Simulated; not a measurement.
# TaAl3: the cost of one run

Method: DFT PBE, scalar-relativistic, plane waves, PAW.

### Step 1. Starting point

It takes space group I4/mmm (No. 139, tetragonal). The conventional cell has a = 3.841 Å, b = 3.841 Å, c = 8.540 Å, α = 90.00°, β = 90.00°, γ = 90.00°. Ta (site symmetry 4/mmm) has 12 Al at 2.72 to 2.87 Å as nearest neighbours. Around Al (site symmetry 4/mmm) lie 4 Ta at 2.72 Å and 8 Al at 2.87 Å. Al (site symmetry -4m2) has 8 Al at 2.72 to 2.87 Å and 4 Ta at 2.87 Å as nearest neighbours.

Structure file:

```xyz
4
Lattice="-1.9206 1.9206 4.2701 1.9206 -1.9206 4.2701 1.9206 1.9206 -4.2701" Properties=species:S:1:pos:R:3 pbc="T T T"
Ta    0.0000    0.0000    4.2701
Al    0.0000    0.0000    0.0000
Al    0.0000    1.9206    2.1350
Al    1.9206    0.0000    2.1350
```

The structure comes from the Crystallography Open Database.

(A quick probe on a coarse mesh, which set the mesh and smearing, is not shown.)

### Step 3. Relaxing cell and atoms

Contents of input.yaml:

```yaml
crystal:
  lattice:
    - [-1.9205995331, 1.9205995331, 4.2700989619]
    - [1.9205995331, -1.9205995331, 4.2700989619]
    - [1.9205995331, 1.9205995331, -4.2700989619]
  atoms:
    - { symbol: Ta, position: [0.5, 0.5, 0.0] }
    - { symbol: Al, position: [0.0, 0.0, 0.0] }
    - { symbol: Al, position: [0.75, 0.25, 0.5] }
    - { symbol: Al, position: [0.25, 0.75, 0.5] }
basis:
  ecutwfc: 420
kpoints:
  mp_grid: { grid: [16, 16, 16] }
hamiltonian:
  xc: pbe
scf:
  occupations: { method: gaussian, width: 0.1 }
output:
  forces: true
  stress: true
  eigenvalues: true
  write_density: true
  write_potential: true
  elf: true
  volumetric_format: npy
relax:
  adjacent_minimum: "off"
  f_tol: 0.005
  max_steps: 80
  cell: { stress_tol: 0.05 }
```

Run with:

```bash
$ dft run input.yaml --threads 2 --pin off --max-ram 5632MiB --backend cpu --events-out ev --progress --plain --runs-dir out
```

What time and memory should one allow on 2 threads of Arm Neoverse V2, shared host?

About 32 s, with a peak of 0.6 GiB.
